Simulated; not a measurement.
AuCl (I4_1/amd) from a database structure at its r2SCAN+rVV10 geometry, run at 2 levels of theory. No magnetic order and no zero-point or thermal motion.

The PBE+SOC input:
```yaml
crystal:
  lattice:
    - [-3.3618503481, 3.3618503481, 4.2935710063]
    - [3.3618503481, -3.3618503481, 4.2935710063]
    - [3.3618503481, 3.3618503481, -4.2935710063]
  atoms:
    - { symbol: Au, position: [0.875, 0.625, 0.75] }
    - { symbol: Au, position: [0.875, 0.125, 0.75] }
    - { symbol: Au, position: [0.375, 0.125, 0.25] }
    - { symbol: Au, position: [0.875, 0.125, 0.25] }
    - { symbol: Cl, position: [0.6906334395, 0.6906334395, 0.0] }
    - { symbol: Cl, position: [0.3093665605, 0.3093665605, 0.0] }
    - { symbol: Cl, position: [0.4406334395, 0.9406334395, 0.5] }
    - { symbol: Cl, position: [0.0593665605, 0.5593665605, 0.5] }
kpoints:
  mp_grid: { grid: [6, 6, 6] }
  band_path:
    path:
      - [0.0, 0.0, 0.0]
      - [0.0, 0.0, 0.5]
      - [0.25, 0.25, 0.25]
      - [0.0, 0.5, 0.0]
      - [0.5, 0.5, -0.5]
      - [0.4032708139, 0.5967291861, -0.4032708139]
      - [-0.4032708139, 0.4032708139, 0.4032708139]
      - [-0.3065416278, 0.3065416278, 0.5]
      - [0.5, 0.5, -0.3065416278]
    npoints: 1
hamiltonian:
  xc: pbe
scf:
  occupations: { method: fixed }
  n_extra_bands: 12
magnetization:
  noncollinear: true
  spin_orbit: true
output:
  forces: true
  stress: true
  eigenvalues: true
```

Main results, then, where recorded, the levels near the gap in eV from the Fermi energy (columns number the bands from 0), one row a point of the path (Γ, X, P, N, M, S, S₀, R, G):
```
Crystal: 8 atoms, lattice volume = 194.104 Å³
Symmetry: 16 space group operations + 16 with time reversal
Magnetic group: BNS 141.552 (UNI 1212)
```
```
Basis set: ecut = 420 eV, 3799 PW (Γ)
k-points: 30 of 216
SCF converged after 9 iterations
Free energy (F): -57066.619909 eV
Fermi energy:    8.231463 eV
--- Forces (eV/Å), atoms counted from 1 ---
  atom   1  Au      0.00000      0.00000      0.00000
  atom   2  Au      0.00000      0.00000      0.00000
  atom   3  Au      0.00000      0.00000      0.00000
  atom   4  Au      0.00000      0.00000      0.00000
  atom   5  Cl      0.00000      0.00000    -0.05726
  atom   6  Cl      0.00000      0.00000      0.05726
  atom   7  Cl      0.00000      0.00000    -0.05726
  atom   8  Cl      0.00000      0.00000      0.05726
--- Stress (GPa, compression-positive) ---
        2.709775       0.000000       0.000000
        0.000000       2.709775       0.000000
        0.000000       0.000000       2.402196
  P = ⅓ Tr σ = 2.6072 GPa (26.072 kbar)
```

With PBE+SOC the gap is 1.03 eV and direct, at Γ.

Task: In the first input these blocks are replaced (the band path and keys that only write files left aside):
```yaml
kpoints:
  mp_grid: { grid: [4, 4, 4] }
hamiltonian:
  xc: pbe0
scf:
  occupations: { method: fixed }
  n_extra_bands: 6
```
(magnetization left out)
What comes out?

Result:
```
Basis set: ecut = 420 eV, 3799 PW (Γ)
k-points: 13 of 64
hybrid outer 1: dexx = +6.387e-2 eV, tail = 1.79e-4 eV
hybrid outer 2: dexx = +7.176e-6 eV, tail = 9.23e-8 eV, Δε = 2.62e-3 eV, ΔF = 2.81e-3 eV/Å
hybrid outer 3: dexx = +2.809e-9 eV, tail = 1.58e-9 eV, Δε = 2.01e-4 eV, ΔF = 2.40e-5 eV/Å
hybrid SCF converged: 3 outer / 15 inner (+4 warm-up)
Free energy (F): -56920.828759 eV
Fermi energy:    6.953934 eV
--- Forces (eV/Å), atoms counted from 1 ---
  atom   1  Au      0.00000      0.00000      0.00000
  atom   2  Au      0.00000      0.00000      0.00000
  atom   3  Au      0.00000      0.00000      0.00000
  atom   4  Au      0.00000      0.00000      0.00000
  atom   5  Cl      0.00000      0.00000      0.12377
  atom   6  Cl      0.00000      0.00000    -0.12377
  atom   7  Cl      0.00000      0.00000      0.12377
  atom   8  Cl      0.00000      0.00000    -0.12377
--- Stress (GPa, compression-positive) ---
        2.116929       0.000000       0.000000
        0.000000       2.116929       0.000000
        0.000000       0.000000       2.022715
  P = ⅓ Tr σ = 2.0855 GPa (20.855 kbar)
```
```tsv
band_49	band_50	band_51	band_52	band_53	band_54
-0.782	-0.782	0.000	2.756	3.562	4.679
-2.235	-0.642	-0.642	4.398	4.398	4.722
-2.153	-0.875	-0.875	4.314	4.314	4.909
-1.652	-1.148	-0.534	4.110	4.750	4.849
-1.601	-1.188	-1.188	3.918	3.918	5.470
-1.341	-1.302	-1.277	3.962	4.045	5.138
-1.341	-1.302	-1.277	3.962	4.045	5.138
-1.402	-1.264	-1.264	4.083	4.083	5.128
-1.402	-1.264	-1.264	4.083	4.083	5.128
```
PBE0 gives a direct gap of 2.76 eV at Γ. With the atoms held, the mean pressure is +2.1 GPa (compression positive). (The program warns that its thresholds are loose for a hybrid's stress.)

The hybrids run on coarser meshes, which limits their stresses and small splittings of levels.

Totals of different functionals, or with and without spin-orbit coupling, can't be compared.

Only the levels marked +SOC include spin-orbit coupling.

Time and hardware: 5 timed runs behind this (inputs of 8 atoms) took 13 s to 3.4 min of wall time each (median 71 s), on 4 threads of Arm Neoverse V1. For example: PBE band structure, 13 s; r2SCAN+rVV10 relaxation, 77 s; PBE0 single point, 3.4 min. Launch command: `dft run input.yaml --threads 4 --pin off --max-ram 5529MiB --backend cpu --events-out ev --progress --plain --runs-dir out`. The times give a sense of scale, and aren't a controlled comparison. The hosts were shared, so the times are rough. The program was a development build.
